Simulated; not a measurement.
# TiS3: the cell at several levels of theory, part 2 of 3

Plane waves. Earlier steps stand in the parts before.

### 3 Relaxation with r2SCAN+rVV10

Start: the result of step 2.

Input file input.yaml:

```yaml
crystal:
  lattice:
    - [4.9043225187, 0.0, 0.0163913745]
    - [0.0, 3.3746663669, 0.0]
    - [-1.1206696816, 0.0, 8.6078398559]
  atoms:
    - { symbol: Ti, position: [0.2842080971, 0.25, 0.1550822421] }
    - { symbol: Ti, position: [0.7157919029, 0.75, 0.8449177579] }
    - { symbol: S, position: [0.4646547903, 0.25, 0.6749713253] }
    - { symbol: S, position: [0.5353452097, 0.75, 0.3250286747] }
    - { symbol: S, position: [0.7621197176, 0.25, 0.0516379563] }
    - { symbol: S, position: [0.2378802824, 0.75, 0.9483620437] }
    - { symbol: S, position: [0.881709594, 0.25, 0.6689391577] }
    - { symbol: S, position: [0.118290406, 0.75, 0.3310608423] }
kpoints:
  mp_grid: { grid: [6, 8, 4] }
hamiltonian:
  xc: r2scan
  dispersion: rvv10
scf:
  occupations: { method: fermi_dirac, width: 0.02 }
relax:
  f_tol: 0.005
  cell: {}
```

On the command line:

```bash
dft run input.yaml --threads 4 --pin off --max-ram 7372MiB --backend cpu --events-out ev --progress --plain --runs-dir out
```

The program printed:

```text
Warning: RAYON_NUM_THREADS=4 ignored (pool sized by the plan → 4); use --threads N
Engine: dft, aarch64-unknown-linux-gnu
Pseudopotentials: kind: paw
Pseudopotential: Ti, paw, valence charge 12, recommended cutoff 500 eV (meta_gga), Ti.paw
Pseudopotential: S, paw, valence charge 6, recommended cutoff 500 eV (meta_gga), S.paw
Functional definition: r2SCAN+rVV10
  parameter k0 = 0.174
  parameter k1 = 0.065
  parameter a1 = 4.9479
  exchange = r2scan_x(k0 = k0, k1 = k1, a1 = a1)
  correlation = r2scan_c + rvv10(11.95, 0.0093)
Crystal: 8 atoms, lattice volume = 142.526 Å³
Basis set: ecut = 500 eV, 3571 PW (Γ), exchange–correlation on 160×120×288 points (64 copies of the dense FFT grid, shifted against one another)
Bands: 38, of which v1, the nominal top of the filled ones, is band 30 counted from 1 (29 counted from 0)
Symmetry: 4 space group operations
Space group: P21/m (ITA 11), of the structure as read, at distance tolerance 5.2e-5 Å
k-points: 70 of 192
Non-local potential: Ti, projectors of the file, l = 0: 3, l = 1: 2, l = 2: 3, l = 3: 1
Non-local potential: S, projectors of the file, l = 0: 2, l = 1: 2, l = 2: 2
PAW form: soft (Blöchl's): semilocal exchange-correlation on the pseudo side does not see the compensation charge
rVV10 density: all electrons in the spheres
PAW frozen core: Ti, regenerated for the run's functional (the file was generated under x = pbe(κ = 0.804, μ = 0.2195149727645171), c = pbe(β = 0.06672455060314922))
PAW frozen core: S, regenerated for the run's functional (the file was generated under x = pbe(κ = 0.804, μ = 0.2195149727645171), c = pbe(β = 0.06672455060314922))
PAW one-centre angular grid: Ti, 590 points (default); XC on 160 Gauss nodes
PAW one-centre angular grid: S, 302 points (default); XC on 160 Gauss nodes
Initial density: superposition of atomic densities (neutral atoms: chi_scale 0, normalization atom), corrected by the library's trained network
Initial wavefunctions: pseudopotential atomic-orbital guess
Functional: x = r2scan, c = r2scan + rvv10(b = 11.95, C = 0.0093); τ floored in thin density (d = 2e-4 eV/Å³)
SCF iter   1: F=—  HF=-10447.864845 eV  |F-HF|=—  |Δ(HF+E_count)|=         —  Δρ=1.70e-2  dr2=6.11e-1  dr2_τ=1.19e-1  ethr=1.77e-3  ⟨swp⟩=6.2  Hψ=11571  notcnv=0  defer=1
preconditioner: auto → Resta (q_TF=auto, 2.362 Å⁻¹)  ε∞=6.8  [insulator: Δε(μ)=0.636 eV  Ē_g=8.594 eV  σ=0.020 eV  W_gap=1.00  n_scr=30 (ndim 8)  ℏωp=20.6 eV  f_vac=0.001  D(μ)=0.00/eV (n_scr^D=0)  ε∞_Penn≈6.8]
SCF iter   2: F=—  HF=-10448.001529 eV  |F-HF|=—  |Δ(HF+E_count)|=   1.37e-1  Δρ=1.10e-2  dr2=2.76e-1  dr2_τ=2.70e-2  ethr=1.02e-3  ⟨swp⟩=3.8  Hψ=5950  notcnv=0  defer=178
SCF iter   3: F=—  HF=-10447.977325 eV  |F-HF|=—  |Δ(HF+E_count)|=   2.42e-2  Δρ=4.01e-3  dr2=2.12e-2  dr2_τ=7.88e-4  ethr=4.60e-4  ⟨swp⟩=2.2  Hψ=3569  notcnv=0  defer=108
automatic band count: iteration 3 solves 37 bands in place of 38: the levels show a gap, and the empty bands left out lie too high to hold charge; the band table lists the bands solved (type scf.n_extra_bands for more)
SCF iter   4: F=—  HF=-10447.979085 eV  |F-HF|=—  |Δ(HF+E_count)|=   1.76e-3  Δρ=1.23e-3  dr2=2.06e-3  dr2_τ=1.47e-4  ethr=3.53e-5  ⟨swp⟩=2.2  Hψ=3961  notcnv=0  defer=108
SCF iter   5: F=—  HF=-10447.979366 eV  |F-HF|=—  |Δ(HF+E_count)|=   2.81e-4  Δρ=2.34e-4  dr2=1.15e-4  dr2_τ=8.38e-6  ethr=3.43e-6  ⟨swp⟩=2.4  Hψ=4172  notcnv=0  defer=108
SCF iter   6: F=—  HF=-10447.979382 eV  |F-HF|=—  |Δ(HF+E_count)|=   1.55e-5  Δρ=6.75e-5  dr2=1.00e-5  dr2_τ=2.46e-7  ethr=1.92e-7  ⟨swp⟩=2.2  Hψ=3530  notcnv=0  defer=108
SCF iter   7: F=—  HF=-10447.979363 eV  |F-HF|=—  |Δ(HF+E_count)|=   1.86e-5  Δρ=1.27e-5  dr2=3.48e-7  dr2_τ=9.65e-9  ethr=1.67e-8  ⟨swp⟩=2.6  Hψ=4078  notcnv=0  defer=108
SCF iter   8: F=-10447.979363 eV  HF=-10447.979363 eV  |F-HF|=2.46e-8  |Δ(HF+E_count)|=   6.32e-8  Δρ=3.75e-6  dr2=3.44e-8  dr2_τ=1.37e-9  ethr=1.67e-10  ⟨swp⟩=4.8  Hψ=8763  notcnv=0
SCF 1 converged in 8 iterations: F = -10447.979363 eV  dr2 = 3.44e-8
relax step   1: F+E_penalty+E_count = -10447.97936322 eV  Δ(F+E_penalty+E_count) = +0.000e0 eV  max|allowed force component| = 3.202e-1 eV/Å  Δτ_max = 0.0000 Å  P = +1.851 GPa  Ω = 142.526 Å³  (8 SCF iters, dr2 threshold 1.00e-7 eV, accepted)
Crystal: 8 atoms, lattice volume = 153.648 Å³
Basis set: ecut = 500 eV, 3879 PW (Γ), exchange–correlation on 160×120×288 points (64 copies of the dense FFT grid, shifted against one another)
rVV10 density: all electrons in the spheres
Initial density: handed on by an earlier stage of this run
Initial wavefunctions: those handed on with the density
iter 1 solved again at ethr=8.40e-4 eV; its pass at ethr=3.10e-3 eV (dr2=5.04e-1 eV) is discarded
SCF iter   1: F=—  HF=-10447.352781 eV  |F-HF|=—  |Δ(HF+E_count)|=         —  Δρ=1.18e-2  dr2=5.18e-1  dr2_τ=8.02e-1  ethr=8.40e-4  ⟨swp⟩=1.1  Hψ=13944  notcnv=0
automatic band count: iteration 1 solves 35 bands in place of 38: the levels show a gap, and the empty bands left out lie too high to hold charge; the band table lists the bands solved (type scf.n_extra_bands for more)
preconditioner: auto → Resta (q_TF=auto, 2.333 Å⁻¹)  ε∞=7.2  [insulator: Δε(μ)=0.585 eV  Ē_g=7.952 eV  σ=0.020 eV  W_gap=1.00  n_scr=36 (ndim 8)  ℏωp=19.9 eV  f_vac=0.041  D(μ)=0.00/eV (n_scr^D=0)  ε∞_Penn≈7.2]
SCF iter   2: F=—  HF=-10447.991443 eV  |F-HF|=—  |Δ(HF+E_count)|=   6.39e-1  Δρ=9.11e-3  dr2=1.45e-1  dr2_τ=1.02e-2  ethr=8.40e-4  ⟨swp⟩=3.0  Hψ=4152  notcnv=0
SCF iter   3: F=—  HF=-10447.978149 eV  |F-HF|=—  |Δ(HF+E_count)|=   1.33e-2  Δρ=4.63e-3  dr2=7.17e-2  dr2_τ=2.77e-3  ethr=2.42e-4  ⟨swp⟩=3.2  Hψ=4075  notcnv=0  defer=4
SCF iter   4: F=—  HF=-10447.971295 eV  |F-HF|=—  |Δ(HF+E_count)|=   6.85e-3  Δρ=1.35e-3  dr2=3.35e-3  dr2_τ=8.35e-5  ethr=1.19e-4  ⟨swp⟩=2.3  Hψ=3964  notcnv=0  defer=6
SCF iter   5: F=—  HF=-10447.971662 eV  |F-HF|=—  |Δ(HF+E_count)|=   3.67e-4  Δρ=4.24e-4  dr2=6.61e-4  dr2_τ=1.80e-5  ethr=5.58e-6  ⟨swp⟩=2.3  Hψ=4031  notcnv=0  defer=6
SCF iter   6: F=—  HF=-10447.971670 eV  |F-HF|=—  |Δ(HF+E_count)|=   8.15e-6  Δρ=1.43e-4  dr2=4.95e-5  dr2_τ=1.50e-6  ethr=1.10e-6  ⟨swp⟩=2.0  Hψ=3541  notcnv=0  defer=6
SCF iter   7: F=—  HF=-10447.971679 eV  |F-HF|=—  |Δ(HF+E_count)|=   8.84e-6  Δρ=3.78e-5  dr2=4.71e-6  dr2_τ=1.59e-7  ethr=8.25e-8  ⟨swp⟩=2.0  Hψ=3728  notcnv=0  defer=6
SCF iter   8: F=-10447.971680 eV  HF=-10447.971679 eV  |F-HF|=4.26e-8  |Δ(HF+E_count)|=   5.48e-7  Δρ=8.20e-6  dr2=1.48e-7  dr2_τ=5.71e-9  ethr=1.33e-9  ⟨swp⟩=4.9  Hψ=9247  notcnv=0
SCF 2 converged in 8 iterations: F = -10447.971680 eV  dr2 = 1.48e-7
relax step   2: F+E_penalty+E_count = -10447.97167951 eV  Δ(F+E_penalty+E_count) = +7.684e-3 eV  max|allowed force component| = 2.740e-1 eV/Å  Δτ_max = 0.1395 Å  P = -0.140 GPa  Ω = 153.648 Å³  energy of the carried Pulay correction = -2.436e-3 eV  (8 SCF iters, dr2 threshold 8.00e-7 eV, rejected (line search))
Crystal: 8 atoms, lattice volume = 148.952 Å³
Basis set: ecut = 500 eV, 3775 PW (Γ), exchange–correlation on 160×120×288 points (64 copies of the dense FFT grid, shifted against one another)
rVV10 density: all electrons in the spheres
iter 1 solved again at ethr=2.32e-4 eV; its pass at ethr=3.10e-3 eV (dr2=1.39e-1 eV) is discarded
SCF iter   1: F=—  HF=-10447.948898 eV  |F-HF|=—  |Δ(HF+E_count)|=         —  Δρ=7.33e-3  dr2=1.41e-1  dr2_τ=4.07e-1  ethr=2.32e-4  ⟨swp⟩=1.1  Hψ=13650  notcnv=0
automatic band count: iteration 1 solves 35 bands in place of 38: the levels show a gap, and the empty bands left out lie too high to hold charge; the band table lists the bands solved (type scf.n_extra_bands for more)
preconditioner: auto → Resta (q_TF=auto, 2.345 Å⁻¹)  ε∞=7.6  [insulator: Δε(μ)=0.488 eV  Ē_g=7.882 eV  σ=0.020 eV  W_gap=1.00  n_scr=34 (ndim 8)  ℏωp=20.2 eV  f_vac=0.004  D(μ)=0.00/eV (n_scr^D=0)  ε∞_Penn≈7.6]
SCF iter   2: F=—  HF=-10448.023952 eV  |F-HF|=—  |Δ(HF+E_count)|=   7.51e-2  Δρ=5.24e-3  dr2=3.63e-2  dr2_τ=2.10e-3  ethr=2.32e-4  ⟨swp⟩=2.8  Hψ=4830  notcnv=0
SCF iter   3: F=—  HF=-10448.023468 eV  |F-HF|=—  |Δ(HF+E_count)|=   4.84e-4  Δρ=3.08e-3  dr2=2.33e-2  dr2_τ=1.17e-3  ethr=6.04e-5  ⟨swp⟩=3.5  Hψ=4536  notcnv=0  defer=3
SCF iter   4: F=—  HF=-10448.021922 eV  |F-HF|=—  |Δ(HF+E_count)|=   1.55e-3  Δρ=7.71e-4  dr2=9.27e-4  dr2_τ=4.64e-5  ethr=3.88e-5  ⟨swp⟩=2.6  Hψ=3795  notcnv=0  defer=4
SCF iter   5: F=—  HF=-10448.022039 eV  |F-HF|=—  |Δ(HF+E_count)|=   1.18e-4  Δρ=2.83e-4  dr2=1.44e-4  dr2_τ=4.87e-6  ethr=1.54e-6  ⟨swp⟩=2.2  Hψ=3640  notcnv=0  defer=4
SCF iter   6: F=—  HF=-10448.022085 eV  |F-HF|=—  |Δ(HF+E_count)|=   4.58e-5  Δρ=6.43e-5  dr2=8.17e-6  dr2_τ=2.74e-7  ethr=2.40e-7  ⟨swp⟩=2.0  Hψ=3841  notcnv=0  defer=4
SCF iter   7: F=—  HF=-10448.022083 eV  |F-HF|=—  |Δ(HF+E_count)|=   2.39e-6  Δρ=1.48e-5  dr2=5.01e-7  dr2_τ=2.74e-8  ethr=1.36e-8  ⟨swp⟩=2.0  Hψ=3712  notcnv=0  defer=4
SCF iter   8: F=—  HF=-10448.022065 eV  |F-HF|=—  |Δ(HF+E_count)|=   1.82e-5  Δρ=4.37e-6  dr2=3.42e-8  dr2_τ=1.42e-9  ethr=8.35e-10  ⟨swp⟩=2.0  Hψ=3556  notcnv=0  defer=4
SCF iter   9: F=—  HF=-10448.022065 eV  |F-HF|=—  |Δ(HF+E_count)|=   1.45e-8  Δρ=7.91e-7  dr2=1.41e-9  dr2_τ=1.17e-10  ethr=5.70e-11  ⟨swp⟩=2.0  Hψ=3789  notcnv=0  defer=4
SCF iter  10: F=—  HF=-10448.022065 eV  |F-HF|=—  |Δ(HF+E_count)|=  4.78e-10  Δρ=3.24e-7  dr2=2.11e-10  dr2_τ=2.38e-11  ethr=2.34e-12  ⟨swp⟩=2.0  Hψ=3894  notcnv=0  defer=4
SCF iter  11: F=-10448.022065 eV  HF=-10448.022065 eV  |F-HF|=4.00e-11  |Δ(HF+E_count)|=  2.36e-11  Δρ=1.48e-7  dr2=5.30e-11  dr2_τ=2.97e-12  ethr=1.00e-12  ⟨swp⟩=4.7  Hψ=8797  notcnv=0
SCF 3 converged in 11 iterations: F = -10448.022065 eV  dr2 = 5.30e-11
relax step   3: F+E_penalty+E_count = -10448.02206476 eV  Δ(F+E_penalty+E_count) = -4.270e-2 eV  max|allowed force component| = 1.120e-1 eV/Å  Δτ_max = 0.0456 Å  P = -0.427 GPa  Ω = 148.952 Å³  energy of the carried Pulay correction = -1.430e-3 eV  (11 SCF iters, accepted)
[... 12 lines left out ...]
relax step   4: F+E_penalty+E_count = -10448.02496223 eV  Δ(F+E_penalty+E_count) = -2.897e-3 eV  max|allowed force component| = 6.127e-2 eV/Å  Δτ_max = 0.0075 Å  P = -0.136 GPa  Ω = 148.704 Å³  energy of the carried Pulay correction = -1.376e-3 eV  (6 SCF iters, dr2 threshold 8.00e-7 eV, accepted)
[... 13 lines left out ...]
relax step   5: F+E_penalty+E_count = -10448.02600805 eV  Δ(F+E_penalty+E_count) = -1.046e-3 eV  max|allowed force component| = 2.801e-2 eV/Å  Δτ_max = 0.0131 Å  P = +0.051 GPa  Ω = 148.594 Å³  energy of the carried Pulay correction = -1.352e-3 eV  (6 SCF iters, dr2 threshold 2.35e-7 eV, accepted)
[... 12 lines left out ...]
relax step   6: F+E_penalty+E_count = -10448.02611191 eV  Δ(F+E_penalty+E_count) = -1.039e-4 eV  max|allowed force component| = 4.932e-3 eV/Å  Δτ_max = 0.0029 Å  P = +0.015 GPa  Ω = 148.647 Å³  energy of the carried Pulay correction = -1.364e-3 eV  (6 SCF iters, dr2 threshold 4.90e-8 eV, accepted)
Basis set: ecut = 500 eV, 3775 PW (Γ), exchange–correlation on 180×120×288 points (64 copies of the dense FFT grid, shifted against one another)
rVV10 density: all electrons in the spheres
Initial wavefunctions: pseudopotential atomic-orbital guess (no wavefunctions were taken with the density)
iter 1 solved again at ethr=1.26e-7 eV; its pass at ethr=3.10e-3 eV (dr2=7.53e-5 eV) is discarded
SCF iter   1: F=—  HF=-10448.027605 eV  |F-HF|=—  |Δ(HF+E_count)|=         —  Δρ=6.30e-5  dr2=5.14e-7  dr2_τ=5.11e-6  ethr=1.26e-7  ⟨swp⟩=3.0  Hψ=18596  notcnv=0
preconditioner: auto → Resta (q_TF=auto, 2.345 Å⁻¹)  ε∞=6.9  [insulator: Δε(μ)=0.484 eV  Ē_g=8.295 eV  σ=0.020 eV  W_gap=1.00  n_scr=34 (ndim 8)  ℏωp=20.2 eV  f_vac=0.006  D(μ)=0.00/eV (n_scr^D=0)  ε∞_Penn≈6.9]
SCF iter   2: F=—  HF=-10448.027543 eV  |F-HF|=—  |Δ(HF+E_count)|=   6.18e-5  Δρ=3.31e-5  dr2=1.80e-7  dr2_τ=4.96e-7  ethr=8.57e-10  ⟨swp⟩=2.0  Hψ=4561  notcnv=0
SCF iter   3: F=—  HF=-10448.027545 eV  |F-HF|=—  |Δ(HF+E_count)|=   1.98e-6  Δρ=9.15e-6  dr2=2.40e-7  dr2_τ=8.94e-9  ethr=3.00e-10  ⟨swp⟩=2.0  Hψ=4624  notcnv=0
SCF iter   4: F=—  HF=-10448.027545 eV  |F-HF|=—  |Δ(HF+E_count)|=   2.62e-8  Δρ=2.00e-6  dr2=2.83e-9  dr2_τ=1.19e-9  ethr=3.00e-10  ⟨swp⟩=2.0  Hψ=3267  notcnv=0
SCF iter   5: F=—  HF=-10448.027545 eV  |F-HF|=—  |Δ(HF+E_count)|=   3.91e-9  Δρ=7.19e-7  dr2=1.08e-9  dr2_τ=1.11e-10  ethr=4.72e-12  ⟨swp⟩=2.0  Hψ=4760  notcnv=0
SCF iter   6: F=-10448.027545 eV  HF=-10448.027545 eV  |F-HF|=1.27e-11  |Δ(HF+E_count)|=  5.46e-12  Δρ=2.03e-7  dr2=6.19e-11  dr2_τ=7.30e-12  ethr=1.00e-12  ⟨swp⟩=3.9  Hψ=9767  notcnv=0
SCF 7 converged in 6 iterations: F = -10448.027545 eV  dr2 = 6.19e-11
relax step   7: F+E_penalty+E_count = -10448.02754479 eV  Δ(F+E_penalty+E_count) = -1.433e-3 eV  max|allowed force component| = 4.941e-3 eV/Å  Δτ_max = 0.0000 Å  P = +0.018 GPa  Ω = 148.647 Å³  stress off target by 3.64e-2 GPa  SCF on the basis re-selected at this cell (its energy is not comparable with the rows above)  (6 SCF iters)
basis re-selected at this cell: Δ(F+E_penalty+E_count) = -1.433e-3 eV, ΔP = +0.003 GPa vs the last step (what re-selecting the basis moved, of the pressure what is left beyond the Pulay correction that the steps carried, after the strain that the cell walked since its last selection, with what the two solves' SCF thresholds leave and, on support functions, any second-order correction that the steps lacked; it is no measure of the basis error at this ecutwfc). The dense FFT grid was sized anew with the basis: this SCF ran on 45×30×72 points, the steps before it on 40×30×72, so part of this shift can come from that change (see relax.cell in the input reference). This SCF's stress stands 3.64e-2 GPa from its target on what of the cell is left free (relax.cell.stress_tol is 5.00e-2 GPa) and its largest allowed force component is 4.94e-3 eV/Å (relax.f_tol is 5.00e-3 eV/Å): within both
SCF converged after 6 iterations
Free energy (F): -10448.027545 eV
Harris-Foulkes:  -10448.027545 eV  (|F-HF|=1.27e-11)
Internal energy: -10448.027545 eV  (E = F + TS)
E sigma→0 (E₀):  -10448.027545 eV
Entropy (-TS):   -0.000000 eV (-0.000 meV/atom)
Fermi energy:    7.991789 eV
--- Per-component energies (eV) ---
  E_band       = -456.376022
  E_kinetic    = 1186.407562
  E_local      = -3691.826470  (includes V_loc(G=0)·N_el)
  E_nonlocal   = 182.154896
  E_hartree    = 1522.153808
  E_xc         = -734.060957
  E_vxc        = -835.066542  (∫ρ·V_xc dr)
  E_paw        = -5768.098045  (= ΣΔE_a)
  E_vpaw       = -387.124062  (= ΣTr[D̂ρ^β])
  E_aug_tail   = 0.000093  (compensation charges beyond the density's cutoff)
  E_vtau       = 44.770682  (kinetic-family band-sum trace: ∫τ·v_τ [+ j·A + Jᵃ·Aᵃ] dr)
  E_ewald      = -3143.592917
  E_core_change = -1.165515  (= ΣΔE_core)
  E_smearing   = -0.000000  (= −TS)
  E_closure    = -0.000000  (closes the sum)
  Σ components = -10448.027545   (vs F -10448.027545, Δ=0.00e0)
--- Forces (eV/Å), atoms counted from 1 ---
  atom   1  Ti     0.00183177     0.00000000    -0.00494102
  atom   2  Ti    -0.00183177     0.00000000     0.00494102
  atom   3  S      0.00131375     0.00000000    -0.00127331
  atom   4  S     -0.00131375     0.00000000     0.00127331
  atom   5  S      0.00132566     0.00000000     0.00483597
  atom   6  S     -0.00132566     0.00000000    -0.00483597
  atom   7  S      0.00158122     0.00000000    -0.00424586
  atom   8  S     -0.00158122     0.00000000     0.00424586
  max |Σ_I F_I| component: 4.34e-19 eV/Å
--- Stress (GPa, compression-positive) ---
       -0.007928       0.000000      -0.010585
        0.000000       0.036388       0.000000
       -0.010585       0.000000       0.025237
  P = ⅓ Tr σ = 0.0179 GPa (0.179 kbar)
--- Relaxed structure (6 steps of the walk, 5 accepted, 1 SCFs on fresh bases) ---
  F+E_penalty+E_count = -10448.02754479 eV   max|allowed force component| = 4.941e-3 eV/Å   (the final SCF, on the basis selected at the relaxed cell)
  cell:  # Å, volume = 148.6471 Å³
    - [4.996446249624091, -1.824337452979682e-18, 0.008175289026562659]
    - [-1.2933150189979345e-18, 3.4030846357875575, 1.1365961225396068e-17]
    - [-1.1565838933150916, 2.9420909261122605e-17, 8.740339851885293]
  atoms:
    - { symbol: Ti, position: [0.2845265678721595, 0.25, 0.15238475140685973] }
    - { symbol: Ti, position: [0.7154734321278403, 0.7500000000000001, 0.8476152485931401] }
    - { symbol: S, position: [0.47066152353529206, 0.25, 0.6779756664340731] }
    - { symbol: S, position: [0.5293384764647078, 0.7500000000000001, 0.32202433356592697] }
    - { symbol: S, position: [0.7618575026669826, 0.25, 0.050076976076079] }
    - { symbol: S, position: [0.23814249733301718, 0.7500000000000001, 0.9499230239239208] }
    - { symbol: S, position: [0.8772581456237623, 0.25, 0.6746777103933708] }
    - { symbol: S, position: [0.12274185437623784, 0.7500000000000001, 0.32532228960662934] }
```

Run time: 2.9 min. Hardware: 4 threads of Arm Neoverse N1, shared host; peak memory 1.2 GiB.

The path of the relaxation:

```csv
step,energy change (meV/atom),largest force (eV/Å),pressure (GPa),volume (Å³/atom)
1,0.0,0.3202,1.85,17.816
2*,1.0,0.2740,-0.14,19.206
3,-5.3,0.1120,-0.43,18.619
4,-5.7,0.0613,-0.14,18.588
5,-5.8,0.0280,0.05,18.574
6,-5.8,0.0049,0.01,18.581
7,-6.0,0.0049,0.02,18.581
```

A star marks a trial step that the optimiser took back.

Step 7 solves the same cell on a plane-wave basis chosen anew, so the energy can jump there without a move.

The table lists every geometry solved, with passes on a fresh basis, whose energies don't compare exactly with the rows above.

|  | before | after | change |
| --- | --- | --- | --- |
| a (Å) | 4.904 | 4.996 | +1.88 % |
| b (Å) | 3.375 | 3.403 | +0.84 % |
| c (Å) | 8.680 | 8.817 | +1.57 % |
| β (°) | 97.226 | 97.444 | +0.22 % |
| volume (Å³/atom) | 17.816 | 18.581 | +4.29 % |
| shortest distance (Å) | 2.053 | 2.036 | -0.83 % |
| space group | P2_1/m | P2_1/m | same |

(Part 2 of 3 ends here.)
